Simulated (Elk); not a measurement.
## Band structure of AlFe

```yaml
crystal:
  lattice:
    - [2.91000, 0.00000, 0.00000]
    - [0.00000, 2.91000, 0.00000]
    - [0.00000, 0.00000, 2.91000]
  atoms:
    - { symbol: Al, position: [0.00000, 0.00000, 0.00000] }
    - { symbol: Fe, position: [0.50000, 0.50000, 0.50000] }
```

Atom numbers follow the list: Al1, Fe2.

The cell comes from COD entry 1541193, which wasn't checked; take it as a given geometry.

Runs of this kind can end on a higher state of the open shell or of the magnetic order, so this needn't be the ground state of the method.

These are results of DFT, PBE, all-electron APW+lo, Dirac cores, scalar-relativistic bands (Elk 11.2.3 with local patches), not measurements.

The runs use a Γ-centred 11×11×11 k mesh, Fermi–Dirac smearing of 0.0544 eV, R·Kmax = 8 on the mean sphere radius, lmax = 10, spin-polarised from start moments Fe2 up, ending with a cell moment of 0.71 μB; local orbitals for empty d or f shells were added to the species files; no run of a second program bears this one out, and levels, gaps and moments can depend on Elk's basis and start.

Points in fractions of the reciprocal vectors of this cell: Γ (0, 0, 0), X (0, 0.5, 0), M (0.5, 0.5, 0), R (0.5, 0.5, 0.5). The path joins them by straight lines in the order Γ–X–M–Γ–R–X–R–M; legs that retrace an earlier one aren't tabulated. Energies are in eV from the Fermi level.

Task: List the spin-down levels at M between -5 and 5 eV.

Result: -4.61, -2.17, -2.14 (×2), -0.32 (×2), 0.94, 3.38, 4.31.

Task: List the spin-up levels at Γ between -5 and 5 eV.

Result: -2.44 (×2), -0.42 (×3).

Task: List the spin-down levels at R between -5 and 5 eV.

Result: -3.12 (×3), 0.98 (×2), 2.93 (×3), 3.80.

Task: What is the band gap?

Result: none: bands cross the Fermi level, a metal.

The Elk run behind this (2 atoms in its input) took 6.5 min of wall time on one thread of Arm Neoverse N1. The command was `OMP_NUM_THREADS=1 elk`. The host was shared with other jobs, which can slow a run.
